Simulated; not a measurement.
Fe₂C

Level of theory: DFT, PBE with spin–orbit coupling, two-component spinors; plane waves to 420 eV with PAW datasets, 8×6×10 k-mesh, Gaussian smearing of 0.05 eV; PAW files: the program's generated set soft_2.

```xyz
6
Lattice="4.2675 0.0000 0.0000 0.0000 4.7125 0.0000 0.0000 0.0000 2.8161" Properties=species:S:1:pos:R:3 pbc="T T T"
Fe    1.0695    3.0928    0.0000
Fe    3.1980    1.6197    0.0000
Fe    1.0642    0.7366    1.4081
Fe    3.2032    3.9760    1.4081
C     0.0000    0.0000    0.0000
C     2.1337    2.3563    1.4081
```

The chain of runs began from a cell from COD that may be a prediction, expanded in volume.

Magnetic state: ferromagnetic, site spin moments Fe 1.61; C 0.33 μB, along [001] (Cartesian), which lowers the symmetry.

The run above is the reference. The same cell was run again with other input settings; several of them aren't fit for production, so the rows show the settings' effect and aren't properties of the material.

| keys changed | outcome | ΔE (meV/atom) | P (GPa) | gap on the mesh (eV) | cell moment (μB) | largest force component (eV/Å) | SCF iterations | rough core-seconds | new warnings |
| --- | --- | --- | --- | --- | --- | --- | --- | --- | --- |
| none (reference) | converged | 0.0 | 0.0 | metal | 6.46 | 0.007 | – | – | – |
| accuracy: "medium" | converged | 0.0 | 0.0 | metal | 6.46 | 0.007 | 14 | 400 | – |

ΔE is the energy with the smearing extrapolated to zero. It is left out where the change alters the Hamiltonian or the spin treatment. The varied runs start from atomic densities (corrected by the program's trained start where that serves), with the default search for lower states unless a row changes it, while the reference went on from a saved state, so a magnet may end in another state whatever the setting.

(1) What happens with these changes: hamiltonian.dispersion: "d3bj"; basis.ecutwfc: 420 → "600 eV"?

Answer:

(1) outcome converged, P (GPa) -5.3, gap on the mesh (eV) metal, cell moment (μB) 6.47, largest force component (eV/Å) 0.007, SCF iterations 14, rough core-seconds 500.

The pair part of a dispersion correction pulls inward (a three-body part mostly pushes out), and in metals and ionic crystals with large ions it often overbinds.

1 further run (cut off, refused for memory, with changed atoms or starts, or in doubt) is left out.

Of the reference: Site moments are of spin, integrated over Gaussian weights of 0.5 Å, which gives about a tenth less on f atoms than spheres do. No antiparallel order was tried.

Hardware for the timed run behind this: 4 threads of Arm Neoverse V2. The host was shared, and the program was a development build.
